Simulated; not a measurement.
# NiO2 (C2/m): notebook

Runs on NiO2. Level: PBEsol+U. Tasks: band structure.

Program: an electronic-structure code. These are calculated values, not measurements. Logs are shortened: lines on timing, memory, paths and dates and some standing lists are left out, and cuts for length are marked.

## 1. The structure

The structure is monoclinic, space group C2/m (No. 12). Conventional cell: a = 4.875 Å, b = 2.814 Å, c = 4.802 Å, α = 90.00°, β = 109.55°, γ = 90.00°. Around Ni (site symmetry 2/m) lie 6 O at 1.92 to 1.95 Å. O (site symmetry m) has 3 Ni at 1.92 to 1.95 Å as nearest neighbours.

## 2. Band structure, PBEsol+U, collinear spin, ferromagnetic start

Input file input.yaml:

```yaml
crystal:
  lattice:
    - [2.4377, -1.40705, 0.0]
    - [2.4377, 1.40705, 0.0]
    - [-1.6073222799, 0.0, 4.5253057372]
  atoms:
    - { symbol: Ni, position: [0.0, 0.0, 0.0], spin: 1.0 }
    - { symbol: O, position: [0.262, 0.262, 0.769] }
    - { symbol: O, position: [0.738, 0.738, 0.231] }
hamiltonian:
  xc: pbesol
  pseudopotentials: { kind: paw }
  hubbard: { sites: [{ species: Ni, l: d, u_eff: 2.0 }] }
magnetization:
  spin_polarized: true
kpoints:
  mp_grid: { grid: [11, 11, 6] }
  band_path:
    path:
      - [[0.0, 0.0, 0.0], [0.5, 0.5, -1.0], [0.433741406, 0.433741406, -1.1266316387], [0.5, 0.5, -0.5], [0.6880736694, 0.3119263306, -0.5]]
      - [[0.3119263306, -0.3119263306, 0.5], [0.0, 0.0, 0.5], [0.566258594, 0.566258594, 0.1266316387]]
      - [[0.5, 0.5, -1.0], [0.6232691444, 0.3767308556, -1.0]]
      - [[0.3767308556, -0.3767308556, 0.0], [0.0, 0.0, 0.0], [0.5, 0.0, -0.5]]
      - [[0.5, 0.0, 0.0], [0.0, 0.0, 0.0]]
    npoints: 14
scf:
  occupations: { method: fermi_dirac, width: 0.05 }
  n_extra_bands: 7
output:
  forces: true
  stress: true
  eigenvalues: true
  fatbands: false
```

Potentials or basis: built-in PAW.

Command:

```bash
dft run input.yaml --threads 2 --pin off --max-ram 5632MiB --backend cpu --events-out ev --progress --plain --runs-dir out
```

Log:

```text
Warning: RAYON_NUM_THREADS=2 ignored (pool sized by the plan → 2); use --threads N
Ni: projections on atomic orbitals take those of the free atom [Ne] 3s2 3p6 3d8 4s2, of charge +0.00 (hamiltonian.pseudopotentials.projection_atoms); the dataset's partial waves leave at most 1.6e-6 of an orbital's norm unspanned inside its sphere
O: projections on atomic orbitals take those of the free atom [He] 2s2 2p4, of charge +0.00 (hamiltonian.pseudopotentials.projection_atoms); the dataset's partial waves leave at most 1.9e-8 of an orbital's norm unspanned inside its sphere
scf.n_extra_bands = 7 over 15 filled bands (N_el = 30.0): the run solves 22 bands
Engine: dft, x86_64-unknown-linux-gnu
Pseudopotentials: kind: paw
Pseudopotential: Ni, paw, valence charge 18, recommended cutoff 420 eV (normal), Ni.paw
Pseudopotential: O, paw, valence charge 6, recommended cutoff 420 eV (normal), O.paw
Functional definition: PBEsol
  exchange = pbesol_x
  correlation = pbesol_c
Crystal: 3 atoms, lattice volume = 31.043 Å³
Basis set: ecut = 420 eV, 613 PW (Γ), exchange–correlation on 40×40×72 points (8 copies of the dense FFT grid, shifted against one another)
Bands: 22, of which v1, the nominal top of the filled ones, is band 15 counted from 1 (14 counted from 0)
Symmetry: 4 space group operations
Space group: C2/m (ITA 12), of the structure as read, at distance tolerance 3.1e-5 Å
Magnetic group: BNS 12.58 (UNI 65), of the structure as read, at distance tolerance 3.1e-5 Å
k-points: 204 of 726
Non-local potential: Ni, projectors of the file, l = 0: 3, l = 1: 2, l = 2: 3, l = 3: 1
Non-local potential: O, projectors of the file, l = 0: 2, l = 1: 2, l = 2: 1
PAW form: soft (Blöchl's): semilocal exchange-correlation on the pseudo side does not see the compensation charge
PAW frozen core: Ni, regenerated for the run's functional, and the local potential with it (the file was generated under x = pbe(κ = 0.804, μ = 0.2195149727645171), c = pbe(β = 0.06672455060314922))
PAW frozen core: O, regenerated for the run's functional, and the local potential with it (the file was generated under x = pbe(κ = 0.804, μ = 0.2195149727645171), c = pbe(β = 0.06672455060314922))
PAW one-centre angular grid: Ni, 590 points (default); XC on 64 Gauss nodes
PAW one-centre angular grid: O, 110 points (default); XC on 64 Gauss nodes
Initial density: superposition of atomic densities (chi_scale 0.1, normalization cell, long waves kept (reshape's long-wave potential 0.20 eV rms))
Starting moments: Σ|m| = 1 μB on 1 of 3 sites
Initial wavefunctions: pseudopotential atomic-orbital guess
Functional: x = pbesol(κ = 0.804, μ = 0.12345679012345678), c = pbesol(β = 0.046)
SCF iter   1: F=—  HF=-6928.408540 eV  |F-HF|=—  |Δ(HF+E_count)|=         —  Δρ=2.77e-1 (↑1.48e-1 ↓2.77e-1)  dr2=4.85e1  dr2_m=1.48e0  M=0.113 μB ∫|m|=0.147 μB  β_m=0.30  ethr=3.10e-3  ⟨swp⟩=5.6  Hψ=38649  notcnv=0  defer=12
preconditioner: auto → none  [metal: Δε(μ)=0.005 eV  Ē_g=17.426 eV  σ=0.050 eV  W_gap=0.02  n_scr=8 (ndim 8)  ℏωp=31.3 eV  f_vac=0.065  D(μ)=1.57/eV (n_scr^D=16)  sad-step TF]
SCF iter   2: F=—  HF=-6922.981694 eV  |F-HF|=—  |Δ(HF+E_count)|=    5.43e0  Δρ=1.24e-1 (↑1.24e-1 ↓6.73e-2)  dr2=3.49e0  dr2_m=5.96e-1  M=0.001 μB ∫|m|=0.347 μB  β_m=0.30  ethr=3.10e-3  ⟨swp⟩=3.5  Hψ=24400  notcnv=0  defer=408
SCF iter   3: F=—  HF=-6922.321530 eV  |F-HF|=—  |Δ(HF+E_count)|=   6.60e-1  Δρ=5.08e-2 (↑5.08e-2 ↓4.16e-2)  dr2=3.58e-1  dr2_m=3.15e-1  M=0.000 μB ∫|m|=0.320 μB  β_m=0.30  ethr=3.10e-3  ⟨swp⟩=3.0  Hψ=21048  notcnv=0  defer=555
[... 4 lines left out ...]
spin-set hold released at iteration 6 (site moments contracting): the magnetisation degrees of freedom join the quasi-Newton model from the next iteration; the mixer history was flushed
[... 12 lines left out ...]
iter 17 did not close the SCF: its close was put off for a magnetic moment that had not settled (scf_convergence_deferred on its scf_iter line)
[... 2 lines left out ...]
SCF 1 converged in 18 iterations: F = -6922.490247 eV  dr2 = 7.49e-10
WARN: the starting moments were not kept: the SCF closed with an absolute magnetisation of 3.0e-6 μB, where they sum to 1 μB in size (1 site). That is at most 0.1 of that sum. Measured as dr2_m measures the in/out step, that magnetisation stands 9.3e-12 eV from none, at or under the dr2_threshold of 1.0e-7 eV: it is no larger than a step whose dr2_m would equal this threshold. The system may hold no moment; this SCF shows only that its start led to no more than that. To try another start: raise the starting moments (crystal.atoms[].spin, magnetization.per_species, magnetization.initial_magnetization, or on a non-collinear deck that types none of these the spinor_matrix: blocks that start its atoms; where the total moment is fixed, keep their sum and leave initial_magnetization as it is; typed ones take the place of any that the run laid by itself, positive ones on a crystal's lanthanoids without a Hubbard term where scf.initial_density.shell_occupations: [] is typed) or, if the notice of its spin-set hold's release reads "site moments contracting" or "site moments show no strong build", lengthen the hold (scf.mixing.spin_hold: { on: { confirm: 4 } }). Each may lead to a state that holds a moment. A second SCF, from the converged charge density, with the starting moments and any scf.initial_density.shell_occupations laid on it anew, would have followed, and was not run: the deck does not ask for one (magnetization.retry_lost_moments is false, the default). To let it run, set magnetization.retry_lost_moments: true and run the deck again, where that key's refused combinations let it; where memory then withholds it, that run's warning says so.
NSCF: frozen V_eff on 145 k-points
SCF converged after 18 iterations
Magnetization: -0.0000 μB (15.0000 up, 15.0000 down)
Absolute magnetization: 0.0000 μB (∫|ρ↑−ρ↓|, with the PAW one-centre terms)
Spin contamination: 0.0000 ħ² per cell (⟨S²⟩ above its minimum at these occupations)
Per-site moments (μB) at R_I (Å): [(-4.01026158314038e-7, 0.79293863372698), (2.83999998148361e-7, 0.79293863372698), (2.839999981368148e-7, 0.79293863372698)]
Free energy (F): -6922.490247 eV
Harris-Foulkes:  -6922.490247 eV  (|F-HF|=6.66e-10)
Internal energy: -6922.490245 eV  (E = F + TS)
E sigma→0 (E₀):  -6922.490246 eV
Entropy (-TS):   -0.000002 eV (-0.001 meV/atom)
Fermi energy:    7.480807 eV
--- Per-component energies (eV) ---
  E_band       = -498.555988
  E_kinetic    = 618.321892
  E_local      = -5703.879092  (includes V_loc(G=0)·N_el)
  E_nonlocal   = 725.120034
  E_hartree    = 2368.203635
  E_xc         = -227.078796
  E_vxc        = -292.152333  (∫ρ·V_xc dr)
  E_hubbard    = 1.039995  (on-site DFT+U / exact-exchange correction)
  E_vhub       = -6.134726  (the Hubbard potential's part of the band-sum identity)
  E_paw        = -1888.920749  (= ΣΔE_a)
  E_vpaw       = -576.245928  (= ΣTr[D̂ρ^β])
  E_aug_tail   = 0.004988  (compensation charges beyond the density's cutoff)
  E_ewald      = -2815.570016
  E_core_change = 0.267865  (= ΣΔE_core)
  E_smearing   = -0.000002  (= −TS)
  E_closure    = -0.000000  (closes the sum)
  Σ components = -6922.490247   (vs F -6922.490247, Δ=0.00e0)
--- Forces (eV/Å), atoms counted from 1 ---
  atom   1  Ni     0.00000000     0.00000000     0.00000000
  atom   2  O     -0.22552281     0.00000000     2.03707414
  atom   3  O      0.22552281    -0.00000000    -2.03707414
  max |Σ_I F_I| component: 0.00e0 eV/Å
--- Stress (GPa, compression-positive) ---
      -16.358717      -0.000000       2.378767
       -0.000000     -14.915554      -0.000000
        2.378767      -0.000000     -20.072107
  P = ⅓ Tr σ = -17.1155 GPa (-171.155 kbar)
--- Band table (eV; the first three rows and the last of 408) ---
  k-point 0 ↑: bands = ["-96.2882", "-56.8338", "-56.8023", "-56.6914", "-11.6993", "-9.6871", "1.2366", "2.3969", "2.4506", "4.6018", "4.6696", "6.1030", "6.4188", "6.4869", "6.8189", "9.0555", "9.1817", "14.4454", "18.0139", "22.5891", "26.5970", "26.7664"]
  k-point 1 ↑: bands = ["-96.2882", "-56.8338", "-56.8023", "-56.6914", "-11.6486", "-9.7691", "1.4287", "2.4036", "2.4555", "4.6036", "4.6715", "5.9232", "6.3908", "6.4662", "6.6918", "9.0677", "9.1998", "14.7903", "17.9446", "22.5893", "26.7024", "26.8893"]
  k-point 2 ↑: bands = ["-96.2882", "-56.8338", "-56.8023", "-56.6914", "-11.5334", "-9.9453", "1.8782", "2.4171", "2.4652", "4.6074", "4.6757", "5.4076", "6.3355", "6.4242", "6.5521", "9.0914", "9.2350", "15.5935", "17.6518", "22.6496", "26.9309", "27.1645"]
  k-point 203 ↓: bands = ["-96.2840", "-56.8472", "-56.8461", "-56.6848", "-9.9797", "-9.8422", "1.2092", "2.4461", "3.0262", "3.3201", "4.6172", "4.8227", "5.2493", "5.5179", "6.0408", "8.4815", "8.9072", "19.6311", "20.0373", "21.9364", "23.5578", "23.6300"]
Occupation matrices written to <dir>
```

Wall time 58 s (2 threads of AMD EPYC (Zen 3), shared host); peak memory 0.54 GiB.

Results:

```yaml
Free_energy: -6922.4902 eV
Pressure: -17.1 GPa
Largest_force: 2.050 eV/Å
Band_gap_on_the_k_mesh: 0.98 eV, indirect (least direct gap 1.13 eV)
Band_gap_along_the_path: 0.99 eV, indirect (least direct gap 1.09 eV)
Net_moment: 0.00 μB per cell
Absolute_moment: 0.00 μB per cell
```

Forces in eV/Å, atoms in the order of the input:
```
Ni   0.000  0.000  0.000
O   -0.226  0.000  2.037
O    0.226  0.000 -2.037
```

Stress tensor (GPa, compression positive):
```
-16.36   0.00   2.38
  0.00 -14.92   0.00
  2.38   0.00 -20.07
```

Levels at the corners of the path, in eV from the valence-band top:
Spin up:
| point | band 12 | band 13 | band 14 | band 15 | band 16 | band 17 | band 18 | band 19 |
| --- | --- | --- | --- | --- | --- | --- | --- | --- |
| Γ | -0.82 | -0.51 | -0.44 | -0.11 | 2.13 | 2.26 | 7.52 | 11.09 |
| Y | -1.90 | -1.82 | -1.33 | -1.22 | 1.98 | 2.27 | 11.43 | 12.14 |
| F | -1.78 | -1.51 | -1.41 | -1.12 | 1.89 | 2.21 | 11.44 | 12.53 |
| L | -1.78 | -1.78 | -1.61 | -1.06 | 1.53 | 2.11 | 12.45 | 12.95 |
| I | -2.31 | -1.94 | -0.97 | -0.75 | 1.64 | 1.65 | 13.74 | 14.31 |
| I1 | -2.31 | -1.94 | -0.97 | -0.75 | 1.64 | 1.65 | 13.74 | 14.31 |
| Z | -1.85 | -0.62 | -0.52 | -0.41 | 2.18 | 2.33 | 9.25 | 10.38 |
| F1 | -1.78 | -1.51 | -1.41 | -1.12 | 1.89 | 2.21 | 11.44 | 12.53 |
| Y | -1.90 | -1.82 | -1.33 | -1.22 | 1.98 | 2.27 | 11.43 | 12.14 |
| X1 | -2.05 | -1.85 | -0.95 | -0.79 | 1.66 | 1.70 | 13.30 | 13.56 |
| X | -2.05 | -1.85 | -0.95 | -0.79 | 1.66 | 1.70 | 13.30 | 13.56 |
| Γ | -0.82 | -0.51 | -0.44 | -0.11 | 2.13 | 2.26 | 7.52 | 11.09 |
| N | -1.90 | -1.88 | -1.37 | -1.26 | 2.01 | 2.17 | 11.50 | 12.12 |
| M | -1.83 | -1.82 | -1.74 | -1.09 | 1.61 | 2.01 | 12.42 | 13.01 |
| Γ | -0.82 | -0.51 | -0.44 | -0.11 | 2.13 | 2.26 | 7.52 | 11.09 |
Spin down:
```tsv
point	band 12	band 13	band 14	band 15	band 16	band 17	band 18	band 19
Γ	-0.82	-0.51	-0.44	-0.11	2.13	2.26	7.52	11.09
Y	-1.90	-1.82	-1.33	-1.22	1.98	2.27	11.43	12.14
F	-1.78	-1.51	-1.41	-1.12	1.89	2.21	11.44	12.53
L	-1.78	-1.78	-1.61	-1.06	1.53	2.11	12.45	12.95
I	-2.31	-1.94	-0.97	-0.75	1.64	1.65	13.74	14.31
I1	-2.31	-1.94	-0.97	-0.75	1.64	1.65	13.74	14.31
Z	-1.85	-0.62	-0.52	-0.41	2.18	2.33	9.25	10.38
F1	-1.78	-1.51	-1.41	-1.12	1.89	2.21	11.44	12.53
Y	-1.90	-1.82	-1.33	-1.22	1.98	2.27	11.43	12.14
X1	-2.05	-1.85	-0.95	-0.79	1.66	1.70	13.30	13.56
X	-2.05	-1.85	-0.95	-0.79	1.66	1.70	13.30	13.56
Γ	-0.82	-0.51	-0.44	-0.11	2.13	2.26	7.52	11.09
N	-1.90	-1.88	-1.37	-1.26	2.01	2.17	11.50	12.12
M	-1.83	-1.82	-1.74	-1.09	1.61	2.01	12.42	13.01
Γ	-0.82	-0.51	-0.44	-0.11	2.13	2.26	7.52	11.09
```

Eigenvalues of the final occupation matrices:
| site | spin | trace | eigenvalues |
| --- | --- | --- | --- |
| site 1 | 1 | 4.11 | 0.57 0.57 0.99 0.99 0.99 |
| site 1 | 2 | 4.11 | 0.57 0.57 0.99 0.99 0.99 |

Caveat: the magnetic or orbital state may not be the lowest; the pressure holds a Pulay correction of +0.9 GPa for the finite cutoff; the PAW data sets come from PBE, with cores solved anew for the run's functional, which leaves a small shift of forces and pressure; forces of over 1 eV/Å show positions far from the minimum, so gaps and moduli don't describe the material at rest; the starting moments weren't kept. The state reached can hang on the start; a lower one may exist.

(Continued in part 2 of 2.)
